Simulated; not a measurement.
NbC (Niobocarbide): single point with PBE

NbC (Niobocarbide):

```
Nb C
1.0
     0.00000    2.23455    2.23455
     2.23455    0.00000    2.23455
     2.23455    2.23455    0.00000
Nb C
1 1
Cartesian
  0.0000 0.0000 0.0000
  2.2346 2.2346 2.2346
```

```yaml
Program: an electronic-structure code
Task: single point
Functional: PBE
Potentials_or_basis: built-in PAW
Cutoff: "420 eV (not typed: the program's choice for these potentials)"
k_mesh: 10 × 10 × 10
Occupations: gaussian, width 0.017 eV
Spin: no spin polarisation
```

```yaml
Pressure: 3.2 GPa
Band_gap_on_the_k_mesh: none (metal or under the smearing width)
```

Levels at points of the mesh, in eV from the Fermi level:
```csv
k point,band 5,band 6,band 7,band 8,band 9,band 10,band 11,band 12,band 13
"(0.00, 0.00, 0.00)",-13.27,-1.15,-1.15,-1.15,-0.06,-0.06,-0.06,0.52,0.52
"(0.00, 0.00, -0.50)",-9.61,-7.39,-4.96,-4.96,2.30,2.30,3.73,5.94,9.08
"(0.00, -0.50, -0.50)",-11.94,-4.01,-3.68,-1.15,-1.15,2.15,3.39,3.39,6.64
```

It took 0.29 s on 2 threads of AMD EPYC 9R45 96-Core Processor (Zen 5), on a shared host, peak memory 0.34 GiB.
